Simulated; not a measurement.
The system is BiTe3.

```xyz
4
Lattice="2.1584 1.2462 8.2915 -2.1584 1.2462 8.2915 0.0000 -2.4923 8.2915" Properties=species:S:1:pos:R:3 pbc="T T T"
Bi    0.0000    0.0000   15.1097
Te    0.0000    0.0000    4.8461
Te    0.0000    0.0000    0.5652
Te    0.0000    0.0000   19.3157
```

The cell comes from a database or a generator and needn't be the stable form of this composition.

Base run:

| Item | Value |
| --- | --- |
| Program | unnamed code |
| Functional | PBE |
| Potentials or basis | all-electron LAPW, scalar-relativistic |
| Cutoff | 170 eV |
| Density cutoff | 681 eV |
| Basis error allowed | 0.002 eV/atom |
| k mesh | 7 × 7 × 7 |
| Occupations | fermi-dirac, width 0.05 eV |
| Spin | no spin polarisation |

Its results: pressure 0.0 GPa; largest force 0.071 eV/Å.

Question: The run is repeated on the same cell with these changes: functional from PBE to r2SCAN. What comes out?

Answer: Pressure -0.7 GPa; largest force 0.206 eV/Å.

Not every run made on this cell is shown here.

Wall times with 4 atoms in the input: PBE band structure, 34 s; r2SCAN band structure, 38 s. They ran on 2 threads of AMD EPYC 7R43 (Zen 3). The times give a sense of scale, and aren't a controlled comparison. The hosts were shared with other jobs. The program was a development build.
